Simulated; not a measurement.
**CrB under pressure: fit and missing row**

CrB, Cmcm, a = 2.904 Å, b = 7.795 Å, c = 2.901 Å. The structure is a COD entry; whether it is the stable form wasn't checked. The program: r2SCAN, PAW, 500 eV, Γ-centred 16×16×14 mesh on 4 atoms, Gaussian smearing 0.10 eV; no spin polarisation. Cell and atoms are relaxed at each pressure, and no other structure is tried, so the rows at high pressure may lie past a change of phase.

```
V (Å³/atom) P (GPa)
      7.128    60.02
      7.578    29.99
          ?    14.99
      8.015     7.99
      8.134     3.00
      8.209     0.00
      8.288    -3.00
```

Task: Take V0 = 8.209 Å³/atom, fit the third-order Birch–Murnaghan form to the other rows, and predict the missing volume.

Result: With the Eulerian strain f = ½[(V0/V)^(2/3) − 1] and y = P/[3f(1 + 2f)^(5/2)], the form is the line y = B0 + 1.5 B0 (B0′ − 4) f. Rows (f, y): 0.04935, 320.4; 0.02738, 319.5; 0.00804, 318.3; 0.00307, 320.8; -0.00318, 319.5. Means f = 0.01693, y = 319.70; Σ(Δf)² = 0.001836, ΣΔfΔy = 0.02183; the slope is their ratio. y = 319.5 + 11.89 f GPa, so B0 = 319.5 GPa and B0′ = 4 + 2 × (11.89)/(3 × 319.5) = 4.02. P = 14.99 GPa is met at f = 0.01455 (y = 319.67), so V = V0 (1 + 2f)^(−3/2) = 7.863 Å³/atom. The run gave 7.863 Å³/atom, the same to the digits shown.

The mesh isn't the same in all rows (16×16×14, 16×16×16).

Run times: 7 of the runs behind this (inputs of 4 atoms) needed 2.6 to 3.7 min of wall time each (median 3.4 min), on one thread of Arm Neoverse V1 or Arm Neoverse V2. Among them: r2SCAN cell relaxation, 3.4 min. Launch command: `dft run input.yaml --threads 1 --pin off --max-ram 2560MiB --backend cpu --events-out ev --progress --plain --runs-dir out`. The hosts were shared, so the times are rough. The program was a development build.
